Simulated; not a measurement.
input.yaml

```yaml
crystal:
  lattice:
    - [5.9506164706, 0.0, 0.0]
    - [-2.9753082353, 5.1533850317, 0.0]
    - [0.0, 0.0, 24.0733225033]
  atoms:
    - { symbol: O, position: [0.1666666667, 0.3333333333, 0.332318067] }
    - { symbol: O, position: [0.1666666667, 0.8333333333, 0.332318067] }
    - { symbol: O, position: [0.6666666667, 0.3333333333, 0.332318067] }
    - { symbol: O, position: [0.6666666667, 0.8333333333, 0.332318067] }
    - { symbol: Mg, position: [0.3333333333, 0.1666666667, 0.3827749368] }
    - { symbol: Mg, position: [0.3333333333, 0.6666666667, 0.3827749368] }
    - { symbol: Mg, position: [0.8333333333, 0.1666666667, 0.3827749368] }
    - { symbol: Mg, position: [0.8333333333, 0.6666666667, 0.3827749368] }
    - { symbol: O, position: [0.5, 0.5, 0.4332318067] }
    - { symbol: O, position: [0.5, 0.0, 0.4332318067] }
    - { symbol: O, position: [0.0, 0.5, 0.4332318067] }
    - { symbol: O, position: [0.0, 0.0, 0.4332318067] }
    - { symbol: Mg, position: [0.6666666667, 0.3333333333, 0.4797428819] }
    - { symbol: Mg, position: [0.6666666667, 0.8333333333, 0.4797428819] }
    - { symbol: Mg, position: [0.1666666667, 0.3333333333, 0.4797428819] }
    - { symbol: Mg, position: [0.1666666667, 0.8333333333, 0.4797428819] }
    - { symbol: O, position: [0.8333333333, 0.6666666667, 0.5362170796] }
    - { symbol: O, position: [0.8333333333, 0.1666666667, 0.5362170796] }
    - { symbol: O, position: [0.3333333333, 0.6666666667, 0.5362170796] }
    - { symbol: O, position: [0.3333333333, 0.1666666667, 0.5362170796] }
    - { symbol: Mg, position: [0.0, 0.5, 0.5833599643] }
    - { symbol: Mg, position: [0.0, 0.0, 0.5833599643] }
    - { symbol: Mg, position: [0.5, 0.5, 0.5833599643] }
    - { symbol: Mg, position: [0.5, 0.0, 0.5833599643] }
    - { symbol: Br, position: [0.1666666667, 0.8333333333, 0.720441167] }
    - { symbol: Br, position: [-0.2799225595, 0.5054885991, 0.720441167] }
basis:
  ecutwfc: 420
kpoints:
  mp_grid: { grid: [3, 3, 1] }
hamiltonian:
  xc: pbe
  dispersion: d3bj
scf:
  occupations: { method: gaussian, width: 0.05 }
output:
  forces: true
  eigenvalues: true
relax:
  adjacent_minimum: "off"
  f_tol: 0.04
  max_steps: 100
  constraints: [{ sites: [0, 1, 2, 3, 4, 5, 6, 7, 8, 9, 10, 11] }]
efield:
  axis: 3
  dipole_correction: true
  ramp_width: 0.04
```

Run as
```bash
dft run input.yaml --threads 4 --pin off --max-ram 10240MiB --backend cpu --events-out ev --progress --plain --runs-dir out
```

All numbers below come from DFT PBE+D3(BJ), scalar-relativistic, plane waves, PAW.

Part of what the program printed, abridged:

```
Pseudopotentials: kind: paw
Pseudopotential: O, paw, valence charge 6, recommended cutoff 420 eV (normal)
Pseudopotential: Mg, paw, valence charge 10, recommended cutoff 420 eV (normal)
Pseudopotential: Br, paw, valence charge 7, recommended cutoff 420 eV (normal)
Functional definition: PBE
Crystal: 26 atoms, lattice volume = 738.228 Å³
Basis set: ecut = 420 eV, 14349 PW (Γ), exchange–correlation on 80×80×324 points (8 copies of the dense FFT grid, shifted against one another)
Bands: 129, of which v1, the nominal top of the filled ones, is band 103 counted from 1 (102 counted from 0)
Symmetry: 1 space group operations
Space group: P1 (ITA 1), of the structure as read, at distance tolerance 9.0e-5 Å
k-points: 5 of 9 (time reversal used)
Initial density: superposition of atomic densities (neutral atoms: chi_scale 0, normalization atom), corrected by the library's trained network
Initial wavefunctions: pseudopotential atomic-orbital guess
Functional: x = pbe(κ = 0.804, μ = 0.21951497), c = pbe(β = 0.06672455)
SCF iter   1: F=—  HF=-35481.990997 eV  |F-HF|=—  |Δ(HF+E_count)|=         —  Δρ=3.07e-2  dr2=8.18e1  ethr=1.77e-3  p=0.512 e·Å  D=1.26e-1 V/Å  ΔV_dip=-3.02 eV  dr2_dipole=4.47e1  V_vac-E_F(+/−)=6.51/9.54 eV  ⟨swp⟩=10.2  Hψ=3427  notcnv=0  defer=71
efield: sawtooth ramp at fractional position 0.0064 (placed from the atoms, in the widest stretch of the axis that holds none; the zero of the levels goes with the place), width 0.0400; the density the first Hamiltonian is built on has a dipole p = 0.512 e·Å; the dipole correction subtracts the counter field D = 1.26e-1 V/Å, which shifts the + side's vacuum level by -3.02 eV against the − side's; the planar-averaged density in the ramp window peaks in size at 2.6e-5 e/Å³
SCF iter   2: F=—  HF=-35480.518554 eV  |F-HF|=—  |Δ(HF+E_count)|=    1.47e0  Δρ=2.36e-2  dr2=4.16e1  ethr=1.77e-3  p=0.633 e·Å  D=1.55e-1 V/Å  ΔV_dip=-3.74 eV  dr2_dipole=2.25e1  V_vac-E_F(+/−)=6.05/9.79 eV  ⟨swp⟩=2.0  Hψ=835  notcnv=0  defer=102
SCF iter   3: F=—  HF=-35480.912477 eV  |F-HF|=—  |Δ(HF+E_count)|=   3.94e-1  Δρ=3.18e-2  dr2=7.95e1  ethr=1.77e-3  p=0.950 e·Å  D=2.33e-1 V/Å  ΔV_dip=-5.61 eV  dr2_dipole=4.78e1  V_vac-E_F(+/−)=4.62/10.23 eV  ⟨swp⟩=2.2  Hψ=764  notcnv=0  defer=99
SCF iter   4: F=—  HF=-35480.102761 eV  |F-HF|=—  |Δ(HF+E_count)|=   8.10e-1  Δρ=1.02e-2  dr2=1.07e1  ethr=1.77e-3  p=0.730 e·Å  D=1.79e-1 V/Å  ΔV_dip=-4.31 eV  dr2_dipole=5.75e0  V_vac-E_F(+/−)=5.53/9.84 eV  ⟨swp⟩=2.0  Hψ=780  notcnv=0  defer=85
SCF iter   5: F=—  HF=-35480.023079 eV  |F-HF|=—  |Δ(HF+E_count)|=   7.97e-2  Δρ=1.01e-2  dr2=5.61e0  ethr=1.77e-3  p=0.791 e·Å  D=1.94e-1 V/Å  ΔV_dip=-4.67 eV  dr2_dipole=2.80e0  V_vac-E_F(+/−)=5.36/10.03 eV  ⟨swp⟩=2.0  Hψ=801  notcnv=0  defer=102
SCF iter   6: F=—  HF=-35479.944616 eV  |F-HF|=—  |Δ(HF+E_count)|=   7.85e-2  Δρ=4.10e-3  dr2=6.96e-1  ethr=1.77e-3  p=0.783 e·Å  D=1.92e-1 V/Å  ΔV_dip=-4.62 eV  dr2_dipole=3.26e-1  V_vac-E_F(+/−)=5.41/10.03 eV  ⟨swp⟩=1.6  Hψ=545  notcnv=0  defer=102
SCF iter   7: F=—  HF=-35479.930391 eV  |F-HF|=—  |Δ(HF+E_count)|=   1.42e-2  Δρ=1.27e-3  dr2=5.65e-2  ethr=3.38e-4  p=0.779 e·Å  D=1.91e-1 V/Å  ΔV_dip=-4.60 eV  dr2_dipole=2.47e-2  V_vac-E_F(+/−)=5.44/10.04 eV  ⟨swp⟩=2.0  Hψ=729  notcnv=0  defer=103
SCF iter   8: F=—  HF=-35479.931607 eV  |F-HF|=—  |Δ(HF+E_count)|=   1.22e-3  Δρ=2.89e-3  dr2=3.99e-1  ethr=2.74e-5  p=0.788 e·Å  D=1.93e-1 V/Å  ΔV_dip=-4.65 eV  dr2_dipole=2.40e-1  V_vac-E_F(+/−)=5.41/10.05 eV  ⟨swp⟩=2.0  Hψ=715  notcnv=0  defer=103
SCF iter   9: F=—  HF=-35479.929113 eV  |F-HF|=—  |Δ(HF+E_count)|=   2.49e-3  Δρ=7.89e-4  dr2=5.29e-2  ethr=2.74e-5  p=0.781 e·Å  D=1.92e-1 V/Å  ΔV_dip=-4.61 eV  dr2_dipole=3.28e-2  V_vac-E_F(+/−)=5.44/10.05 eV  ⟨swp⟩=1.2  Hψ=707  notcnv=0  defer=103
SCF iter  10: F=—  HF=-35479.929009 eV  |F-HF|=—  |Δ(HF+E_count)|=   1.04e-4  Δρ=4.16e-4  dr2=1.55e-2  ethr=2.57e-5  p=0.783 e·Å  D=1.92e-1 V/Å  ΔV_dip=-4.62 eV  dr2_dipole=9.66e-3  V_vac-E_F(+/−)=5.44/10.06 eV  ⟨swp⟩=1.2  Hψ=548  notcnv=0  defer=103
SCF iter  11: F=—  HF=-35479.929239 eV  |F-HF|=—  |Δ(HF+E_count)|=   2.30e-4  Δρ=1.43e-4  dr2=1.24e-4  ethr=7.51e-6  p=0.785 e·Å  D=1.92e-1 V/Å  ΔV_dip=-4.63 eV  dr2_dipole=1.15e-5  V_vac-E_F(+/−)=5.43/10.07 eV  ⟨swp⟩=1.8  Hψ=620  notcnv=0  defer=103
SCF iter  12: F=—  HF=-35479.929265 eV  |F-HF|=—  |Δ(HF+E_count)|=   2.56e-5  Δρ=8.90e-5  dr2=1.43e-4  ethr=6.01e-8  p=0.785 e·Å  D=1.92e-1 V/Å  ΔV_dip=-4.63 eV  dr2_dipole=7.17e-5  V_vac-E_F(+/−)=5.44/10.07 eV  ⟨swp⟩=3.0  Hψ=872  notcnv=0  defer=103
SCF iter  13: F=—  HF=-35479.929279 eV  |F-HF|=—  |Δ(HF+E_count)|=   1.43e-5  Δρ=4.53e-5  dr2=5.36e-5  ethr=6.01e-8  p=0.785 e·Å  D=1.92e-1 V/Å  ΔV_dip=-4.63 eV  dr2_dipole=2.60e-5  V_vac-E_F(+/−)=5.44/10.07 eV  ⟨swp⟩=1.4  Hψ=544  notcnv=0  defer=103
SCF iter  14: F=-35479.929283 eV  HF=-35479.929282 eV  |F-HF|=1.02e-6  |Δ(HF+E_count)|=   3.36e-6  Δρ=1.49e-5  dr2=1.78e-6  ethr=1.94e-8  p=0.785 e·Å  D=1.92e-1 V/Å  ΔV_dip=-4.63 eV  dr2_dipole=2.63e-8  V_vac-E_F(+/−)=5.44/10.07 eV  ⟨swp⟩=22.6  Hψ=3995  notcnv=0
SCF 1 converged in 14 iterations: F = -35479.929283 eV  dr2 = 1.78e-6
relax step   1: F+E_penalty+E_count = -35479.92928344 eV  Δ(F+E_penalty+E_count) = +0.000e0 eV  max|allowed force component| = 1.288e0 eV/Å  Δτ_max = 0.0000 Å  (14 SCF iters, dr2 threshold 4.00e-5 eV, accepted)
Initial density: handed on by an earlier stage of this run
Initial wavefunctions: those handed on with the density
SCF iter   1: F=—  HF=-35480.721932 eV  |F-HF|=—  |Δ(HF+E_count)|=         —  Δρ=6.89e-3  dr2=1.23e0  ethr=5.85e-4  p=0.785 e·Å  D=1.92e-1 V/Å  ΔV_dip=-4.63 eV  dr2_dipole=2.60e-1  V_vac-E_F(+/−)=5.44/10.08 eV  ⟨swp⟩=1.0  Hψ=2167  notcnv=0  defer=103
efield: sawtooth ramp at fractional position 0.0064 (handed on by an earlier solve), width 0.0400; the density the first Hamiltonian is built on has a dipole p = 0.785 e·Å; the dipole correction subtracts the counter field D = 1.92e-1 V/Å, which shifts the + side's vacuum level by -4.63 eV against the − side's; the planar-averaged density in the ramp window peaks in size at 3.3e-6 e/Å³
SCF iter   2: F=—  HF=-35489.654766 eV  |F-HF|=—  |Δ(HF+E_count)|=    8.93e0  Δρ=5.73e-2  dr2=2.55e2  ethr=5.85e-4  p=0.129 e·Å  D=3.16e-2 V/Å  ΔV_dip=-0.76 eV  dr2_dipole=1.54e2  V_vac-E_F(+/−)=8.50/9.26 eV  ⟨swp⟩=7.4  Hψ=1555  notcnv=0  defer=98  recentre
SCF iter   3: F=—  HF=-35480.793049 eV  |F-HF|=—  |Δ(HF+E_count)|=    8.86e0  Δρ=1.40e-2  dr2=1.39e1  ethr=5.85e-4  p=0.832 e·Å  D=2.04e-1 V/Å  ΔV_dip=-4.91 eV  dr2_dipole=7.86e0  V_vac-E_F(+/−)=5.19/10.10 eV  ⟨swp⟩=4.0  Hψ=1191  notcnv=0  defer=102
   ...
SCF iter   2: F=—  HF=-35484.865214 eV  |F-HF|=—  |Δ(HF+E_count)|=   4.48e-3  Δρ=6.65e-4  dr2=4.79e-3  ethr=1.08e-5  p=1.050 e·Å  D=2.57e-1 V/Å  ΔV_dip=-6.20 eV  dr2_dipole=7.43e-4  V_vac-E_F(+/−)=3.85/10.05 eV  ⟨swp⟩=3.0  Hψ=1244  notcnv=0  defer=92
SCF iter   3: F=—  HF=-35484.865183 eV  |F-HF|=—  |Δ(HF+E_count)|=   3.12e-5  Δρ=2.56e-4  dr2=5.74e-4  ethr=2.33e-6  p=1.050 e·Å  D=2.57e-1 V/Å  ΔV_dip=-6.20 eV  dr2_dipole=1.80e-5  V_vac-E_F(+/−)=3.85/10.05 eV  ⟨swp⟩=2.0  Hψ=848  notcnv=0  defer=92
SCF iter   4: F=—  HF=-35484.865146 eV  |F-HF|=—  |Δ(HF+E_count)|=   3.69e-5  Δρ=1.26e-4  dr2=2.21e-4  ethr=2.79e-7  p=1.050 e·Å  D=2.57e-1 V/Å  ΔV_dip=-6.20 eV  dr2_dipole=1.52e-5  V_vac-E_F(+/−)=3.85/10.05 eV  ⟨swp⟩=3.0  Hψ=1119  notcnv=0  defer=92
SCF iter   5: F=—  HF=-35484.865194 eV  |F-HF|=—  |Δ(HF+E_count)|=   4.81e-5  Δρ=8.89e-5  dr2=1.16e-4  ethr=1.07e-7  p=1.050 e·Å  D=2.57e-1 V/Å  ΔV_dip=-6.20 eV  dr2_dipole=5.26e-6  V_vac-E_F(+/−)=3.85/10.05 eV  ⟨swp⟩=2.0  Hψ=559  notcnv=0  defer=92
SCF iter   6: F=—  HF=-35484.865201 eV  |F-HF|=—  |Δ(HF+E_count)|=   7.36e-6  Δρ=6.15e-5  dr2=4.99e-5  ethr=5.65e-8  p=1.051 e·Å  D=2.58e-1 V/Å  ΔV_dip=-6.20 eV  dr2_dipole=9.48e-7  V_vac-E_F(+/−)=3.85/10.05 eV  ⟨swp⟩=2.0  Hψ=740  notcnv=0  defer=92
SCF iter   7: F=—  HF=-35484.865552 eV  |F-HF|=—  |Δ(HF+E_count)|=   3.50e-4  Δρ=5.45e-5  dr2=2.29e-5  ethr=2.42e-8  p=1.051 e·Å  D=2.58e-1 V/Å  ΔV_dip=-6.20 eV  dr2_dipole=5.62e-7  V_vac-E_F(+/−)=3.85/10.05 eV  ⟨swp⟩=2.0  Hψ=765  notcnv=0  defer=92
SCF iter   8: F=—  HF=-35484.865551 eV  |F-HF|=—  |Δ(HF+E_count)|=   4.80e-7  Δρ=2.33e-5  dr2=1.16e-5  ethr=1.11e-8  p=1.051 e·Å  D=2.58e-1 V/Å  ΔV_dip=-6.20 eV  dr2_dipole=5.52e-7  V_vac-E_F(+/−)=3.85/10.05 eV  ⟨swp⟩=2.0  Hψ=601  notcnv=0  defer=92
SCF iter   9: F=—  HF=-35484.865553 eV  |F-HF|=—  |Δ(HF+E_count)|=   1.65e-6  Δρ=1.96e-5  dr2=7.59e-6  ethr=5.62e-9  p=1.051 e·Å  D=2.58e-1 V/Å  ΔV_dip=-6.20 eV  dr2_dipole=3.79e-7  V_vac-E_F(+/−)=3.85/10.05 eV  ⟨swp⟩=2.0  Hψ=764  notcnv=0  defer=92
SCF iter  10: F=—  HF=-35484.865552 eV  |F-HF|=—  |Δ(HF+E_count)|=   4.44e-7  Δρ=1.59e-5  dr2=6.83e-6  ethr=3.68e-9  p=1.051 e·Å  D=2.58e-1 V/Å  ΔV_dip=-6.20 eV  dr2_dipole=1.04e-6  V_vac-E_F(+/−)=3.85/10.05 eV  ⟨swp⟩=2.0  Hψ=748  notcnv=0  defer=92
SCF iter  11: F=—  HF=-35484.865552 eV  |F-HF|=—  |Δ(HF+E_count)|=   4.09e-7  Δρ=1.24e-5  dr2=3.75e-6  ethr=3.31e-9  p=1.051 e·Å  D=2.58e-1 V/Å  ΔV_dip=-6.20 eV  dr2_dipole=8.00e-7  V_vac-E_F(+/−)=3.84/10.05 eV  ⟨swp⟩=2.0  Hψ=609  notcnv=0  defer=92
SCF iter  12: F=—  HF=-35484.865553 eV  |F-HF|=—  |Δ(HF+E_count)|=   5.72e-7  Δρ=1.06e-5  dr2=8.81e-7  ethr=1.82e-9  p=1.051 e·Å  D=2.58e-1 V/Å  ΔV_dip=-6.20 eV  dr2_dipole=7.00e-8  V_vac-E_F(+/−)=3.84/10.05 eV  ⟨swp⟩=2.2  Hψ=729  notcnv=0  defer=92
SCF iter  13: F=—  HF=-35484.865553 eV  |F-HF|=—  |Δ(HF+E_count)|=   2.16e-7  Δρ=7.27e-6  dr2=4.28e-7  ethr=4.28e-10  p=1.051 e·Å  D=2.58e-1 V/Å  ΔV_dip=-6.20 eV  dr2_dipole=3.35e-8  V_vac-E_F(+/−)=3.84/10.05 eV  ⟨swp⟩=2.0  Hψ=744  notcnv=0  defer=92
SCF iter  14: F=—  HF=-35484.865553 eV  |F-HF|=—  |Δ(HF+E_count)|=   2.47e-7  Δρ=5.47e-6  dr2=4.21e-7  ethr=2.08e-10  p=1.051 e·Å  D=2.58e-1 V/Å  ΔV_dip=-6.20 eV  dr2_dipole=1.00e-7  V_vac-E_F(+/−)=3.84/10.05 eV  ⟨swp⟩=2.0  Hψ=719  notcnv=0  defer=92
SCF iter  15: F=—  HF=-35484.865553 eV  |F-HF|=—  |Δ(HF+E_count)|=   1.83e-7  Δρ=3.95e-6  dr2=2.51e-7  ethr=2.04e-10  p=1.051 e·Å  D=2.58e-1 V/Å  ΔV_dip=-6.20 eV  dr2_dipole=6.26e-8  V_vac-E_F(+/−)=3.84/10.05 eV  ⟨swp⟩=2.0  Hψ=575  notcnv=0  defer=92
SCF iter  16: F=-35484.865554 eV  HF=-35484.865553 eV  |F-HF|=1.75e-7  |Δ(HF+E_count)|=   3.05e-7  Δρ=3.05e-6  dr2=9.33e-8  ethr=4.85e-11  p=1.051 e·Å  D=2.58e-1 V/Å  ΔV_dip=-6.20 eV  dr2_dipole=1.26e-8  V_vac-E_F(+/−)=3.84/10.05 eV  ⟨swp⟩=17.2  Hψ=3815  notcnv=0
SCF 17 converged in 16 iterations: F = -35484.865554 eV  dr2 = 9.33e-8
relax step  17: F+E_penalty+E_count = -35484.86555365 eV  Δ(F+E_penalty+E_count) = -7.500e-3 eV  max|allowed force component| = 1.278e-2 eV/Å  Δτ_max = 0.1051 Å  (16 SCF iters, accepted)
SCF converged after 16 iterations
Free energy (F): -35484.865554 eV
Harris-Foulkes:  -35484.865553 eV  (|F-HF|=1.75e-7)
Internal energy: -35484.832812 eV  (E = F + TS)
E sigma→0 (E₀):  -35484.849183 eV
Entropy (-TS):   -0.032742 eV (-1.259 meV/atom)
Fermi energy:    -0.414477 eV
Dipole field:    D = 0.257629 V/Å  (p = 1.051049 e·Å, saw-weighted, corrected)
Work function:   Φ+ = 3.8449 eV   Φ− = 10.0468 eV
Levels:          The Fermi level and band energies are counted from a zero that moves with the ramp; work functions are not
--- Per-component energies (eV) ---
  E_band       = -5733.983214
  E_kinetic    = 3310.151506
  E_local      = -241798.484259  (includes V_loc(G=0)·N_el)
  E_nonlocal   = 1859.646389
  E_hartree    = 116704.925804
  E_xc         = -1780.287079
  E_vxc        = -1809.636337  (∫ρ·V_xc dr)
  E_paw        = -9889.465647  (= ΣΔE_a)
  E_vpaw       = -768.835577  (= ΣTr[D̂ρ^β])
  E_aug_tail   = 0.029263  (compensation charges beyond the density's cutoff)
  E_efield     = 0.135390  (sawtooth field / dipole correction)
  E_vefield    = 63.207014  (∫n·V_field dr)
  E_ewald      = 96114.296655
  E_disp       = -5.780834  (pairwise vdW)
  E_smearing   = -0.032742  (= −TS)
--- Forces (eV/Å), atoms counted from 1 ---
  atom   1  O      0.00005711    -0.00039844     1.53574991
  atom   2  O     -0.00066684     0.00040553     1.53513459
  atom   3  O     -0.00028402     0.00016353     1.50959321
  atom   4  O      0.00037281     0.00016550     1.53576343
  atom   5  Mg     0.00574476     0.00276549    -3.19879159
  atom   6  Mg    -0.00127228     0.00074498    -3.21033393
  atom   7  Mg    -0.00659155     0.00384404    -3.19854765
  atom   8  Mg     0.00054964    -0.00630483    -3.19863318
  atom   9  O      0.01063485    -0.00567299     1.65492929
  atom  10  O     -0.00822231     0.02208779     1.64985705
  atom  11  O     -0.02277139    -0.00292365     1.65006264
  atom  12  O     -0.00410142     0.00286217     1.74136973
  atom  13  Mg     0.00044103     0.00020523    -0.00389577
  atom  14  Mg    -0.00073772    -0.00066444    -0.00425577
  atom  15  Mg    -0.00012681     0.00137530    -0.00460039
  atom  16  Mg     0.00098733    -0.00108642    -0.00507698
  atom  17  O     -0.00034095    -0.00206405     0.00917434
  atom  18  O      0.00155676    -0.00130938     0.01277700
  atom  19  O      0.00259161    -0.00154005     0.00881007
  atom  20  O      0.00303123     0.00104296     0.00891210
  atom  21  Mg     0.00424460     0.00162089    -0.00370991
  atom  22  Mg    -0.00056513    -0.00201057    -0.00536362
  atom  23  Mg     0.00076246     0.00116951    -0.00429255
  atom  24  Mg    -0.00025575    -0.00554868    -0.00493649
  atom  25  Br     0.00948796    -0.00533347     0.00283952
  atom  26  Br     0.00551970    -0.00362670    -0.01251944
--- Band table (eV; the first three rows and the last of 5) ---
  k-point 0: bands = ["-77.1190", "-77.1148", "-77.1144", "-76.7026", "-75.9690", "-75.9645", "-75.9642", "-75.9378", "-73.6834", "-73.6783", "-73.6764", "-73.6763", "-43.9142", "-43.9053", "-43.9050", "-43.8769", "-43.8650", "-43.8588", "-43.8584", "-43.8557", "-43.8551", "-43.4765", "-43.4759", "-43.4398", "-42.7591", "-42.7539", "-42.7538", "-42.7409", "-42.7307", "-42.7303", "-42.7116", "-42.7038", "-42.7031", "-42.7023", "-42.6829", "-42.6822", "-40.4772", "-40.4771", "-40.4758", "-40.4422", "-40.4305", "-40.4283", "-40.4282", "-40.4267", "-40.4266", "-40.4255", "-40.4115", "-40.4115", "-21.0159", "-20.1464", "-20.1435", "-20.1202", "-19.7046", "-18.9522", "-18.9502", "-18.9490", "-17.3 ...
  k-point 1: bands = ["-77.1180", "-77.1158", "-77.1144", "-76.7026", "-75.9679", "-75.9655", "-75.9642", "-75.9379", "-73.6822", "-73.6788", "-73.6771", "-73.6763", "-43.9070", "-43.8984", "-43.8979", "-43.8823", "-43.8714", "-43.8628", "-43.8598", "-43.8580", "-43.8554", "-43.4774", "-43.4767", "-43.4398", "-42.7503", "-42.7446", "-42.7412", "-42.7382", "-42.7326", "-42.7305", "-42.7185", "-42.7139", "-42.7042", "-42.7022", "-42.6938", "-42.6848", "-40.4688", "-40.4675", "-40.4606", "-40.4392", "-40.4355", "-40.4342", "-40.4325", "-40.4294", "-40.4282", "-40.4277", "-40.4226", "-40.4151", "-20.8131", "-20.3750", "-20.1532", "-20.1347", "-19.5312", "-19.1558", "-18.9532", "-18.9526", "-17.1 ...
  k-point 2: bands = ["-77.1181", "-77.1154", "-77.1146", "-76.7026", "-75.9679", "-75.9654", "-75.9643", "-75.9379", "-73.6822", "-73.6788", "-73.6771", "-73.6763", "-43.9073", "-43.8984", "-43.8975", "-43.8824", "-43.8711", "-43.8629", "-43.8601", "-43.8577", "-43.8556", "-43.4774", "-43.4767", "-43.4398", "-42.7504", "-42.7445", "-42.7412", "-42.7383", "-42.7325", "-42.7305", "-42.7185", "-42.7138", "-42.7042", "-42.7023", "-42.6938", "-42.6848", "-40.4688", "-40.4675", "-40.4606", "-40.4392", "-40.4355", "-40.4342", "-40.4325", "-40.4294", "-40.4282", "-40.4277", "-40.4226", "-40.4151", "-20.8131", "-20.3750", "-20.1528", "-20.1350", "-19.5312", "-19.1558", "-18.9531", "-18.9527", "-17.1 ...
  k-point 4: bands = ["-77.1181", "-77.1153", "-77.1147", "-76.7026", "-75.9680", "-75.9651", "-75.9645", "-75.9379", "-73.6822", "-73.6789", "-73.6769", "-73.6764", "-43.9076", "-43.8981", "-43.8975", "-43.8823", "-43.8708", "-43.8629", "-43.8604", "-43.8576", "-43.8558", "-43.4777", "-43.4764", "-43.4398", "-42.7509", "-42.7447", "-42.7408", "-42.7383", "-42.7321", "-42.7308", "-42.7183", "-42.7131", "-42.7042", "-42.7030", "-42.6932", "-42.6854", "-40.4688", "-40.4676", "-40.4605", "-40.4392", "-40.4355", "-40.4343", "-40.4325", "-40.4292", "-40.4283", "-40.4276", "-40.4226", "-40.4152", "-20.8131", "-20.3752", "-20.1509", "-20.1368", "-19.5312", "-19.1557", "-18.9544", "-18.9516", "-17.1 ...
--- Relaxed structure (17 steps of the walk, 17 accepted, 0 SCFs on fresh bases) ---
  F+E_penalty+E_count = -35484.86555365 eV   max|allowed force component| = 1.278e-2 eV/Å
  atoms:
    - { symbol: O, position: [0.1666666667, 0.3333333333, 0.33231806] }
    - { symbol: O, position: [0.16666666, 0.83333333, 0.33231806] }
    - { symbol: O, position: [0.6666666667, 0.3333333333, 0.33231806] }
    - { symbol: O, position: [0.6666666667, 0.83333333, 0.33231806] }
    - { symbol: Mg, position: [0.3333333333, 0.1666666667, 0.38277493] }
    - { symbol: Mg, position: [0.3333333333, 0.6666666667, 0.38277493] }
    - { symbol: Mg, position: [0.83333333, 0.1666666667, 0.38277493] }
    - { symbol: Mg, position: [0.83333333, 0.6666666667, 0.38277493] }
    - { symbol: O, position: [0.5, 0.5, 0.43323180] }
    - { symbol: O, position: [0.49999999, 0.0, 0.43323180] }
    - { symbol: O, position: [0.0, 0.5, 0.43323180] }
    - { symbol: O, position: [0.0, 0.0, 0.43323180] }
    - { symbol: Mg, position: [0.66656907, 0.33344643, 0.47885747] }
    - { symbol: Mg, position: [0.66595222, 0.83314174, 0.47886306] }
    - { symbol: Mg, position: [0.16687809, 0.33406569, 0.47886207] }
    - { symbol: Mg, position: [0.16690110, 0.83313457, 0.47887615] }
    - { symbol: O, position: [0.83208098, 0.66534220, 0.53689942] }
    - { symbol: O, position: [0.83197533, 0.16814971, 0.53676207] }
    - { symbol: O, position: [0.33291971, 0.66720030, 0.53539710] }
    - { symbol: O, position: [0.33475572, 0.16801061, 0.53689664] }
    - { symbol: Mg, position: [0.00067250, 0.50093268, 0.58187737] }
    - { symbol: Mg, position: [-0.00047625, 0.00065728, 0.58186871] }
    - { symbol: Mg, position: [0.49860391, 0.50145625, 0.58192323] }
    - { symbol: Mg, position: [0.49924398, -0.00051556, 0.58188665] }
    - { symbol: Br, position: [0.33142332, 0.66877101, 0.66528957] }
    - { symbol: Br, position: [-0.33470339, 0.33493663, 0.66276097] }
```

The relaxation met its thresholds.

It took 6.2 min on 4 threads of Arm Neoverse V2, on a shared host, peak memory 2 GiB.

Spin polarisation was left out, and a magnetic state may lie lower.